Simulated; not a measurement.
CsHgBr3: do energies and stresses tell the same story?

Method: DFT PBE, scalar-relativistic, plane waves, PAW.

Plane waves to 420 eV, a k mesh through Γ of 6×6×6 on the computed 5-atom cell and Gaussian smearing (0.10 eV); no spin polarisation.

Relaxed cell: Pm-3m, a = 5.675 Å, b = 5.675 Å, c = 5.675 Å, α = 90.00°, β = 90.00°, γ = 90.00°, 5 atoms in the primitive cell. Whether it is the stable form of this composition wasn't checked.

Energies at zero smearing and pressures from the stress tensor, at volumes with shape and atoms relaxed:
```json
{"V (Å³/atom)": "32.169", "E − E(first) (meV/atom)": "0.00", "P (GPa)": "4.11"}
{"V (Å³/atom)": "33.266", "E − E(first) (meV/atom)": "-23.46", "P (GPa)": "2.78"}
{"V (Å³/atom)": "34.363", "E − E(first) (meV/atom)": "-38.60", "P (GPa)": "1.68"}
{"V (Å³/atom)": "35.460", "E − E(first) (meV/atom)": "-46.84", "P (GPa)": "0.76"}
{"V (Å³/atom)": "36.556", "E − E(first) (meV/atom)": "-49.36", "P (GPa)": "0.00"}
{"V (Å³/atom)": "37.653", "E − E(first) (meV/atom)": "-47.15", "P (GPa)": "-0.62"}
{"V (Å³/atom)": "38.750", "E − E(first) (meV/atom)": "-41.03", "P (GPa)": "-1.14"}
{"V (Å³/atom)": "40.212", "E − E(first) (meV/atom)": "-27.99", "P (GPa)": "-1.69"}
```

Q: Check P = −dE/dV between neighbouring volumes, and get the bulk modulus from the pressures alone.

A: With 1 eV/Å³ = 160.2 GPa:
| middle V (Å³/atom) | −ΔE/ΔV (GPa) | mean P (GPa) |
| --- | --- | --- |
| 32.718 | 3.427 | 3.448 |
| 33.815 | 2.212 | 2.229 |
| 34.911 | 1.203 | 1.219 |
| 36.008 | 0.368 | 0.382 |
| 37.105 | -0.322 | -0.310 |
| 38.201 | -0.894 | -0.882 |
| 39.481 | -1.429 | -1.415 |

The two differ by 0.02 GPa at most. The mean of two end pressures misses the average over a step by about ΔV² P″/12, up to 0.02 GPa here; with that taken off 0.00 GPa remains. Around V = 36.556 Å³/atom, the two neighbours give B = −V ΔP/ΔV = 36.556 × 1.38 / 2.193 = 23.1 GPa, against B0 = 22.9 GPa from the Birch–Murnaghan fit of the energies.

Spin–orbit coupling is left out, which can shift energies with elements as heavy as these.

Symmetry holds off the tilts and polar distortions that many cubic perovskites undergo.

Wall time of the runs with 5 atoms in the input, where recorded: PBE single point (8 runs), 4.8 to 50 s each; PBE cell relaxation, 29 s. They ran on one thread of Arm Neoverse V2. Launch command: `dft run input.yaml --threads 1 --pin off --max-ram 2560MiB --backend cpu --events-out ev --progress --plain --runs-dir out`. The times give a sense of scale, and aren't a controlled comparison. The hosts were shared, and the program was a development build.
